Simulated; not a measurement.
Crystal: MnRh.

```
CELL_PARAMETERS angstrom
3.04400 0.00000 0.00000
0.00000 3.04400 0.00000
0.00000 0.00000 3.04400
ATOMIC_POSITIONS crystal
Rh 0.50000 0.50000 0.50000
Mn 0.00000 0.00000 0.00000
```

Base run:

| Property | Result |
| --- | --- |
| Program | unnamed code |
| Functional | PBEsol |
| Potentials or basis | all-electron LAPW, non-relativistic |
| Cutoff | 277 eV |
| Density cutoff | 1109 eV |
| Basis error allowed | 0.001 eV/atom |
| k mesh | 9 × 9 × 9 |
| Occupations | fermi-dirac, width 0.05 eV |
| Spin | collinear spin, ferromagnetic start |
| Starting moments | [0.6, 4.0] μB |

Its results: pressure -4.2 GPa; net moment 4.10 μB per cell; site moments Rh +0.50; Mn +3.57 μB.

Task: The run is repeated on the same cell with these changes: potentials or basis from all-electron LAPW, non-relativistic to all-electron PAW datasets made for the crystal. What comes out?

Result: Pressure -10.2 GPa; net moment 4.08 μB per cell; site moments Rh +0.51; Mn +3.46 μB.

Caveats: relativity is left out, which matters for the heavier elements (some runs).

Not every run made on this cell is shown here.

Timing: of two timed runs behind this (PBEsol band structure; inputs of 2 atoms), the shorter took 13 s of wall time and the longer 14 s, on 2 threads of Arm Neoverse V2. The hosts were shared, so the times are rough. The program was a development build.
